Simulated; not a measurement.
**MgZnO2: a two-dimensional strain map**

The task, for MgZnO2: strain the cell in the xy plane and along z independently.

Method: DFT PBEsol, scalar-relativistic, plane waves, PAW.

2 further runs of the same task are left out: 2 that didn't finish.

## (1) The structure to begin with

Symmetry: P3m1, No. 156, trigonal system. Conventional cell: a = 3.306 Å, b = 3.306 Å, c = 5.209 Å, α = 90.00°, β = 90.00°, γ = 120.00°. Around Mg (site symmetry 3m) lie 4 O at 1.99 to 2.01 Å. Zn (site symmetry 3m) is surrounded by 4 O at 2.01 Å. O (site symmetry 3m) has 3 Zn at 2.01 Å and 1 Mg at 2.01 Å as nearest neighbours. Around O (site symmetry 3m) lie 3 Mg at 1.99 Å and 1 Zn at 2.01 Å.

Structure file:

```cif
data_structure
_symmetry_space_group_name_H-M 'P3m1'
_symmetry_Int_Tables_number 156
_cell_length_a 3.3057
_cell_length_b 3.3057
_cell_length_c 5.2091
_cell_angle_alpha 90.000
_cell_angle_beta 90.000
_cell_angle_gamma 120.000
_cell_volume 49.30
loop_
_atom_site_label
_atom_site_type_symbol
_atom_site_symmetry_multiplicity
_atom_site_Wyckoff_symbol
_atom_site_fract_x
_atom_site_fract_y
_atom_site_fract_z
_atom_site_occupancy
Mg1 Mg 1 b 0.33333 0.66667 0.49674 1
Zn1 Zn 1 c 0.66667 0.33333 0.00318 1
O1 O 1 b 0.33333 0.66667 0.88273 1
O2 O 1 c 0.66667 0.33333 0.38934 1
```

It goes back to an entry of the Materials Project, which need not be the stable form.

No relaxation comes first: the listed cell is the starting point.

## (2) The undisturbed cell

File input.yaml:

```yaml
crystal:
  lattice:
    - [3.3057012125, 0.0, 0.0]
    - [-1.6528506062, 2.8628212273, 0.0]
    - [0.0, 0.0, 5.2091]
  atoms:
    - { symbol: Mg, position: [0.3333333333, 0.6666666667, 0.49674] }
    - { symbol: Zn, position: [0.6666666667, 0.3333333333, 0.003184] }
    - { symbol: O, position: [0.3333333333, 0.6666666667, 0.882732] }
    - { symbol: O, position: [0.6666666667, 0.3333333333, 0.389344] }
basis:
  ecutwfc: 420
kpoints:
  mp_grid: { grid: [9, 9, 6] }
hamiltonian:
  xc: pbesol
scf:
  occupations: { method: gaussian, width: 0.05 }
output:
  forces: true
  stress: true
  eigenvalues: true
```

Launch:

```sh
$ dft run input.yaml --threads 1 --pin off --max-ram 1228MiB --backend cpu --events-out ev --progress --plain --runs-dir out
```

The program printed (excerpt; [...] marks lines left out):

```text
Warning: RAYON_NUM_THREADS=1 ignored (pool sized by the plan → 1); use --threads N
[...]
Pseudopotentials: kind: paw
Pseudopotential: Mg, paw, valence charge 10, recommended cutoff 420 eV (normal), Mg.paw
Pseudopotential: Zn, paw, valence charge 12, recommended cutoff 420 eV (normal), Zn.paw
Pseudopotential: O, paw, valence charge 6, recommended cutoff 420 eV (normal), O.paw
Functional definition: PBEsol
[...]
Crystal: 4 atoms, lattice volume = 49.297 Å³
Basis set: ecut = 420 eV, 977 PW (Γ), exchange–correlation on 48×48×72 points (8 copies of the dense FFT grid, shifted against one another)
Bands: 21, of which v1, the nominal top of the filled ones, is band 17 counted from 1 (16 counted from 0)
Symmetry: 6 space group operations
[...]
E sigma→0 (E₀):  -6317.755385 eV
Fermi energy:    6.485107 eV
[...]
--- Forces (eV/Å), atoms counted from 1 ---
  atom   1  Mg     0.00000000    -0.00000000    -0.01890047
  atom   2  Zn     0.00000000     0.00000000     0.05289612
  atom   3  O      0.00000000     0.00000000     0.13408007
  atom   4  O     -0.00000000     0.00000000    -0.16801165
[...]
--- Stress (GPa, compression-positive) ---
       -4.966542       0.000000      -0.000000
        0.000000      -4.966542      -0.000000
       -0.000000      -0.000000      -5.040600
  P = ⅓ Tr σ = -4.9912 GPa (-49.912 kbar)
--- Band table (eV; the first three rows and the last of 62) ---
  k-point 0: bands = ["-66.4990", "-33.4650", "-33.4364", "-33.4364", "-11.3856", "-10.5860", "0.5976", "0.5976", "0.9511", "1.4592", "1.5548", "1.5548", "4.4743", "4.4743", "5.4864", "5.6757", "5.6757", "7.2934", "12.2319", "14.3677", "18.7078"]
[...]
```

It took 5 s on 1 thread of an x86-64 CPU, shared host; peak memory 0.42 GiB.

Reference values: F = -6317.7554 eV; pressure -4.99 GPa; largest force 0.168 eV/Å; gap on the mesh 1.62 eV.

## (3) The same system, input altered

input.yaml, as its differences from that of step 2:

```diff
@@ -13,3 +13,3 @@
 kpoints:
-  mp_grid: { grid: [9, 9, 6] }
+  mp_grid: { grid: [1, 1, 1] }
 hamiltonian:
@@ -18,5 +18,6 @@
   occupations: { method: gaussian, width: 0.05 }
+  max_iter: 75
 output:
   forces: true
+  eigenvalues: true
   stress: true
-  eigenvalues: true
```

Launch:

```sh
$ dft run input.yaml --threads 1 --pin off --max-ram 1228MiB --backend cpu --events-out ev --progress --plain --runs-dir out
```

The program printed (excerpt; [...] marks lines left out):

```text
Warning: RAYON_NUM_THREADS=1 ignored (pool sized by the plan → 1); use --threads N
[...]
[... 5 set-up lines as earlier in the session ...]
[...]
Crystal: 4 atoms, lattice volume = 49.297 Å³
[...]
  atom   4  O      0.00000000     0.00000000     1.45857332
[...]
--- Stress (GPa, compression-positive) ---
       16.598826       0.000000       0.000000
        0.000000      16.598826       0.000000
        0.000000       0.000000       1.518157
  P = ⅓ Tr σ = 11.5719 GPa (115.719 kbar)
--- Band table (eV) ---
  k-point 0: bands = ["-66.8527", "-33.8189", "-33.7974", "-33.7974", "-9.9459", "-9.0996", "0.9268", "0.9268", "1.2316", "1.5677", "1.5677", "2.1164", "5.7137", "5.7137", "6.7499", "7.2144", "7.2144", "7.8897", "12.7853", "15.2476", "18.9678"]
```

Run time: 0.71 s. Hardware: 1 thread of an x86-64 CPU, shared host; peak memory 0.33 GiB.

## (4) Checking the result

The program finished normally. It gives a pressure of 12 GPa and a largest force of 2.5 eV/Å, far from the sound run.

Look at the input: kpoints.mp_grid.grid is [1, 1, 1]. The zone is sampled at a single point, which suits only large cells or molecules.

The way back: set kpoints.mp_grid.grid to [9, 9, 6].

| run | ending | energy change | pressure (GPa) | gap (eV) | force (eV/Å) | cycles | time |
| --- | --- | --- | --- | --- | --- | --- | --- |
| step 2 | converged | 0 | -5.0 | 1.62 | 0.17 | 8 | 5 s |
| altered | converged | +2.03 eV/atom | 11.6 | 0.68 | 2.45 | 10 | 0.71 s |

Changing the k-point mesh moves the energy by +2.03 eV/atom, and the pressure goes from -5.0 to 11.6 GPa, the gap on the mesh goes from 1.62 to 0.68 eV and the largest force goes from 0.17 to 2.45 eV/Å. Sampling errors of the energy have no fixed sign. A gap read on a mesh depends on which points the mesh holds, and a coarse mesh shifts the density too. Cost: 10 SCF cycles against 8, 0.71 s against 5 s.

## (5) Setting up a two-dimensional strain map

The cell is strained by p along both x and y and by q along z, with fractional coordinates fixed.

## (6) At p = -0.030, q = -0.030

input.yaml, as its differences from that of step 2:

```diff
@@ -2,5 +2,5 @@
   lattice:
-    - [3.3057012125, 0.0, 0.0]
-    - [-1.6528506062, 2.8628212273, 0.0]
-    - [0.0, 0.0, 5.2091]
+    - [3.2065301761, 0.0, 0.0]
+    - [-1.603265088, 2.7769365905, 0.0]
+    - [0.0, 0.0, 5.052827]
   atoms:
```

Launch:

```sh
$ dft run input.yaml --threads 1 --pin off --max-ram 1228MiB --backend cpu --events-out ev --progress --plain --runs-dir out
```

The program printed (excerpt; [...] marks lines left out):

```text
Warning: RAYON_NUM_THREADS=1 ignored (pool sized by the plan → 1); use --threads N
[...]
[... 5 set-up lines as earlier in the session ...]
[...]
Crystal: 4 atoms, lattice volume = 44.992 Å³
[...]
--- Stress (GPa, compression-positive) ---
        7.677509      -0.000000       0.000000
       -0.000000       7.677509       0.000000
        0.000000       0.000000       6.786114
  P = ⅓ Tr σ = 7.3804 GPa (73.804 kbar)
--- Band table (eV; the first three rows and the last of 62) ---
  k-point 0: bands = ["-65.1446", "-32.1180", "-32.0826", "-32.0826", "-10.7951", "-9.8286", "1.4483", "1.4483", "1.7002", "2.3145", "2.6530", "2.6530", "5.4159", "5.4159", "6.6259", "6.8974", "6.8974", "8.7256", "13.8526", "15.9981", "20.4590"]
[...]
```

Wall time 4.4 s (1 thread of an x86-64 CPU, shared host); peak memory 0.42 GiB.

## (7) Variant: occupations.width 0.025

input.yaml, as its differences from that of step 6:

```diff
@@ -17,6 +17,6 @@
 scf:
-  occupations: { method: gaussian, width: 0.05 }
+  occupations: { method: gaussian, width: 0.025 }
 output:
   forces: true
+  eigenvalues: true
   stress: true
-  eigenvalues: true
```

Launch:

```sh
$ dft run input.yaml --threads 1 --pin off --max-ram 1228MiB --backend cpu --events-out ev --progress --plain --runs-dir out
```

The program printed (excerpt; [...] marks lines left out):

```text
Warning: RAYON_NUM_THREADS=1 ignored (pool sized by the plan → 1); use --threads N
[...]
[... 5 set-up lines as earlier in the session ...]
[...]
Crystal: 4 atoms, lattice volume = 44.992 Å³
[...]
--- Stress (GPa, compression-positive) ---
        7.677504      -0.000000       0.000000
       -0.000000       7.677504       0.000000
        0.000000       0.000000       6.786114
  P = ⅓ Tr σ = 7.3804 GPa (73.804 kbar)
--- Band table (eV; the first three rows and the last of 62) ---
  k-point 0: bands = ["-65.1446", "-32.1180", "-32.0826", "-32.0826", "-10.7951", "-9.8286", "1.4483", "1.4483", "1.7002", "2.3145", "2.6530", "2.6530", "5.4159", "5.4159", "6.6259", "6.8974", "6.8974", "8.7256", "13.8526", "15.9981", "20.4590"]
[...]
```

Wall time 4.3 s (1 thread of an x86-64 CPU, shared host); peak memory 0.42 GiB.

| run | ending | energy change | pressure (GPa) | gap (eV) | force (eV/Å) | cycles | time |
| --- | --- | --- | --- | --- | --- | --- | --- |
| step 6 | converged | 0 | 7.4 | 1.83 | 0.08 | 8 | 4.4 s |
| variant | converged | 0.0 meV/atom (σ→0) | 7.4 | 1.83 | 0.08 | 8 | 4.3 s |

The changed input (smearing) leaves the energy the same to the digits printed.

## (8) p = -0.030, q = 0.000

input.yaml, as its differences from that of step 6:

```diff
@@ -4,3 +4,3 @@
     - [-1.603265088, 2.7769365905, 0.0]
-    - [0.0, 0.0, 5.052827]
+    - [0.0, 0.0, 5.2091]
   atoms:
```

Launch:

```sh
$ dft run input.yaml --threads 1 --pin off --max-ram 1228MiB --backend cpu --events-out ev --progress --plain --runs-dir out
```

The program printed (excerpt; [...] marks lines left out):

```text
Warning: RAYON_NUM_THREADS=1 ignored (pool sized by the plan → 1); use --threads N
[...]
[... 5 set-up lines as earlier in the session ...]
[...]
Crystal: 4 atoms, lattice volume = 46.384 Å³
[...]
--- Stress (GPa, compression-positive) ---
        5.550359       0.000000      -0.000000
        0.000000       5.550359       0.000000
       -0.000000       0.000000      -1.861897
  P = ⅓ Tr σ = 3.0796 GPa (30.796 kbar)
--- Band table (eV; the first three rows and the last of 62) ---
  k-point 0: bands = ["-65.5864", "-32.5572", "-32.5226", "-32.5226", "-11.0239", "-10.1196", "1.1171", "1.1171", "1.3621", "2.0411", "2.2928", "2.2928", "5.1464", "5.1464", "6.1811", "6.5258", "6.5258", "8.2278", "13.3767", "15.2024", "20.1362"]
[...]
```

Wall time 4.3 s (1 thread of an x86-64 CPU, shared host); peak memory 0.43 GiB.

## (9) Changing settings: n_extra_bands 8, accuracy high, ecutwfc left out

input.yaml, as its differences from that of step 8:

```diff
@@ -10,4 +10,2 @@
     - { symbol: O, position: [0.6666666667, 0.3333333333, 0.389344] }
-basis:
-  ecutwfc: 420
 kpoints:
@@ -18,5 +16,7 @@
   occupations: { method: gaussian, width: 0.05 }
+  n_extra_bands: 8
 output:
   forces: true
+  eigenvalues: true
   stress: true
-  eigenvalues: true
+accuracy: high
```

Launch:

```sh
$ dft run input.yaml --threads 1 --pin off --max-ram 1228MiB --backend cpu --events-out ev --progress --plain --runs-dir out
```

The program printed (excerpt; [...] marks lines left out):

```text
Warning: RAYON_NUM_THREADS=1 ignored (pool sized by the plan → 1); use --threads N
scf.n_extra_bands = 8 over 17 filled bands (N_el = 34.0): the run solves 25 bands
[...]
[... 4 set-up lines as earlier in the session ...]
[...]
  atom   1  Mg     0.00000000     0.00000000     0.25111246
  atom   2  Zn    -0.00000000    -0.00000000     0.30664103
  atom   3  O      0.00000000    -0.00000000    -0.18194309
  atom   4  O      0.00000000    -0.00000000    -0.37580943
[...]
--- Stress (GPa, compression-positive) ---
        5.550612       0.000000      -0.000000
       -0.000000       5.550612       0.000000
       -0.000000       0.000000      -1.861787
  P = ⅓ Tr σ = 3.0798 GPa (30.798 kbar)
--- Band table (eV; the first three rows and the last of 62) ---
[... band rows left out ...]
[...]
```

Run time: 6.2 s. Hardware: 1 thread of an x86-64 CPU, shared host; peak memory 0.44 GiB.

| run | ending | energy change | pressure (GPa) | gap (eV) | force (eV/Å) | cycles | time |
| --- | --- | --- | --- | --- | --- | --- | --- |
| step 8 | converged | 0 | 3.1 | 1.70 | 0.38 | 8 | 4.3 s |
| variant | converged | 0.0 meV/atom | 3.1 | 1.70 | 0.38 | 11 | 6.2 s |

The changed input (band count and accuracy level) leaves the energy the same to the digits printed. Cost: 11 SCF cycles against 8, 6.2 s against 4.3 s.

## (10) p = -0.030, q = 0.030

input.yaml, as its differences from that of step 8:

```diff
@@ -4,3 +4,3 @@
     - [-1.603265088, 2.7769365905, 0.0]
-    - [0.0, 0.0, 5.2091]
+    - [0.0, 0.0, 5.365373]
   atoms:
```

Launch:

```sh
$ dft run input.yaml --threads 1 --pin off --max-ram 1228MiB --backend cpu --events-out ev --progress --plain --runs-dir out
```

The program printed (excerpt; [...] marks lines left out):

```text
Warning: RAYON_NUM_THREADS=1 ignored (pool sized by the plan → 1); use --threads N
[...]
[... 5 set-up lines as earlier in the session ...]
[...]
Crystal: 4 atoms, lattice volume = 47.775 Å³
[...]
--- Stress (GPa, compression-positive) ---
        3.722567       0.000000      -0.000000
        0.000000       3.722567       0.000000
        0.000000       0.000000      -8.392541
  P = ⅓ Tr σ = -0.3158 GPa (-3.158 kbar)
--- Band table (eV; the first three rows and the last of 62) ---
  k-point 0: bands = ["-66.0060", "-32.9759", "-32.9400", "-32.9400", "-11.2483", "-10.3897", "0.7998", "0.7998", "1.0368", "1.7903", "1.9399", "1.9399", "4.8966", "4.8966", "5.7603", "6.1744", "6.1744", "7.7517", "12.9249", "14.4501", "19.8298"]
[...]
```

It took 4.5 s on 1 thread of an x86-64 CPU, shared host; peak memory 0.43 GiB.

## (11) Point p = 0.000, q = -0.030

input.yaml, as its differences from that of step 10:

```diff
@@ -2,5 +2,5 @@
   lattice:
-    - [3.2065301761, 0.0, 0.0]
-    - [-1.603265088, 2.7769365905, 0.0]
-    - [0.0, 0.0, 5.365373]
+    - [3.3057012125, 0.0, 0.0]
+    - [-1.6528506062, 2.8628212273, 0.0]
+    - [0.0, 0.0, 5.052827]
   atoms:
@@ -22 +22,5 @@
   eigenvalues: true
+  write_density: true
+  write_potential: true
+  elf: true
+  volumetric_format: npy
```

Launch:

```sh
$ dft run input.yaml --threads 1 --pin off --max-ram 1228MiB --backend cpu --events-out ev --progress --plain --runs-dir out
```

The program printed (excerpt; [...] marks lines left out):

```text
[...]
SCF converged after 8 iterations
Free energy (F): -6317.767768 eV
[...]
E sigma→0 (E₀):  -6317.767768 eV
Fermi energy:    6.888378 eV
[...]
--- Forces (eV/Å), atoms counted from 1 ---
  atom   1  Mg    -0.00000000    -0.00000000    -0.32262609
  atom   2  Zn     0.00000000     0.00000000    -0.25448116
  atom   3  O      0.00000000     0.00000000     0.41867777
[...]
--- Stress (GPa, compression-positive) ---
       -3.423778       0.000000      -0.000000
        0.000000      -3.423778      -0.000000
       -0.000000      -0.000000       2.713859
  P = ⅓ Tr σ = -1.3779 GPa (-13.779 kbar)
--- Band table (eV; the first three rows and the last of 62) ---
  k-point 0: bands = ["-66.0719", "-33.0397", "-33.0110", "-33.0110", "-11.1770", "-10.3117", "0.9178", "0.9178", "1.2966", "1.6933", "1.8967", "1.8967", "4.7249", "4.7249", "5.8938", "6.0229", "6.0229", "7.7529", "12.6925", "15.1290", "19.0191"]
[...]
```

Wall time 6.3 s (1 thread of an x86-64 CPU, shared host); peak memory 0.41 GiB.

Density in a lattice plane of the grid's cell (edges 3.31 and 5.05 Å, at 0.333 of the third edge), which holds Zn and O.

Ten even steps from '0' (0.05 e/Å³) to '9' (36.96 e/Å³):
```
0000000002442000
0000000000010000
0000000000000000
0000000000000000
0000000000000000
0000000000000000
0000000000000000
0000000000000000
0000000000000000
0000000000000000
0000000000111000
0000000001111000
0000000001111000
0000000000000000
0000000000000000
0000000000000000
0000000000000000
0000000000110000
0000000002553000
0000000003895100
```
Columns run along the first of these edges and rows up along the second, over one cell in 16 and 20 even steps from the bottom left corner. Atoms in the plane (fractional): Zn at (0.67, 0.00), O at (0.67, 0.39).

ELF in the same plane.

Ten even steps from ' ' (0.00) to '@' (0.83):
```
::==++++==--....            ....
--++****++==::......      ......
--++******==::....::::::::......
--++****++==::................::
::--======--::..................
....::::::....                  
                ............    
            ..::--==++++++==--..
..        ..--++##%%%%%%%%##**==
::        ..++%%@@@@@@@@@@@@@@**
==        ::**@@@@@@%%##%%@@@@%%
++..    ..==##@@@@%%++==##@@@@%%
++::    ..==##@@@@%%**++##@@@@%%
==..    ..--**%%@@@@@@@@@@@@%%##
::..      ::==++##%%%%%%%%##**==
..        ....::------------::::
..        ......................
..................        ......
....::::::......            ....
..::====--::....            ....
```
Columns run along the first of these edges and rows up along the second, over one cell in 16 and 20 even steps from the bottom left corner. Atoms in the plane (fractional): Zn at (0.67, 0.00), O at (0.67, 0.39).

Both are smooth fields of the valence electrons: close to the nuclei they are not physical.

Outside the cores ELF peaks at 0.85 in the shell around O, 0.6 Å from O; 0.85 on the O–Mg line, 0.6 Å from O.

## (12) Variant: preconditioner resta

input.yaml, as its differences from that of step 11:

```diff
@@ -18,9 +18,6 @@
   occupations: { method: gaussian, width: 0.05 }
+  mixing: { preconditioner: resta }
 output:
   forces: true
+  eigenvalues: true
   stress: true
-  eigenvalues: true
-  write_density: true
-  write_potential: true
-  elf: true
-  volumetric_format: npy
```

Launch:

```sh
$ dft run input.yaml --threads 1 --pin off --max-ram 1228MiB --backend cpu --events-out ev --progress --plain --runs-dir out
```

The program printed (excerpt; [...] marks lines left out):

```text
Warning: RAYON_NUM_THREADS=1 ignored (pool sized by the plan → 1); use --threads N
[...]
[... 5 set-up lines as earlier in the session ...]
[...]
Crystal: 4 atoms, lattice volume = 47.818 Å³
[...]
--- Stress (GPa, compression-positive) ---
       -3.423776       0.000000      -0.000000
        0.000000      -3.423776      -0.000000
       -0.000000      -0.000000       2.713858
  P = ⅓ Tr σ = -1.3779 GPa (-13.779 kbar)
--- Band table (eV; the first three rows and the last of 62) ---
  k-point 0: bands = ["-66.0719", "-33.0397", "-33.0110", "-33.0110", "-11.1770", "-10.3117", "0.9178", "0.9178", "1.2966", "1.6933", "1.8967", "1.8967", "4.7249", "4.7249", "5.8938", "6.0229", "6.0229", "7.7529", "12.6925", "15.1290", "19.0191"]
[...]
```

Wall time 5.2 s (1 thread of an x86-64 CPU, shared host); peak memory 0.42 GiB.

| run | ending | energy change | pressure (GPa) | gap (eV) | force (eV/Å) | cycles | time |
| --- | --- | --- | --- | --- | --- | --- | --- |
| step 11 | converged | 0 | -1.4 | 1.73 | 0.42 | 8 | 6.3 s |
| variant | converged | 0.0 meV/atom | -1.4 | 1.73 | 0.42 | 8 | 5.2 s |

Energy and cycle count are those of the reference, so the change (mixing) left the result and the number of cycles as they were.

## (13) Point p = 0.000, q = 0.030

input.yaml, as its differences from that of step 11:

```diff
@@ -4,3 +4,3 @@
     - [-1.6528506062, 2.8628212273, 0.0]
-    - [0.0, 0.0, 5.052827]
+    - [0.0, 0.0, 5.365373]
   atoms:
@@ -22,5 +22 @@
   eigenvalues: true
-  write_density: true
-  write_potential: true
-  elf: true
-  volumetric_format: npy
```

Launch:

```sh
$ dft run input.yaml --threads 1 --pin off --max-ram 1228MiB --backend cpu --events-out ev --progress --plain --runs-dir out
```

The program printed (excerpt; [...] marks lines left out):

```text
Warning: RAYON_NUM_THREADS=1 ignored (pool sized by the plan → 1); use --threads N
[...]
[... 5 set-up lines as earlier in the session ...]
[...]
Crystal: 4 atoms, lattice volume = 50.776 Å³
[...]
--- Stress (GPa, compression-positive) ---
       -6.250469       0.000000       0.000000
        0.000000      -6.250469      -0.000000
        0.000000      -0.000000     -10.859756
  P = ⅓ Tr σ = -7.7869 GPa (-77.869 kbar)
--- Band table (eV; the first three rows and the last of 62) ---
  k-point 0: bands = ["-66.9045", "-33.8701", "-33.8397", "-33.8397", "-11.5912", "-10.8414", "0.2905", "0.2905", "0.6199", "1.2194", "1.2194", "1.2434", "4.2415", "4.2415", "5.1010", "5.3487", "5.3487", "6.8556", "11.7957", "13.6486", "18.4129"]
[...]
```

It took 5.1 s on 1 thread of an x86-64 CPU, shared host; peak memory 0.43 GiB.

(Part 1 of 3 ends here.)
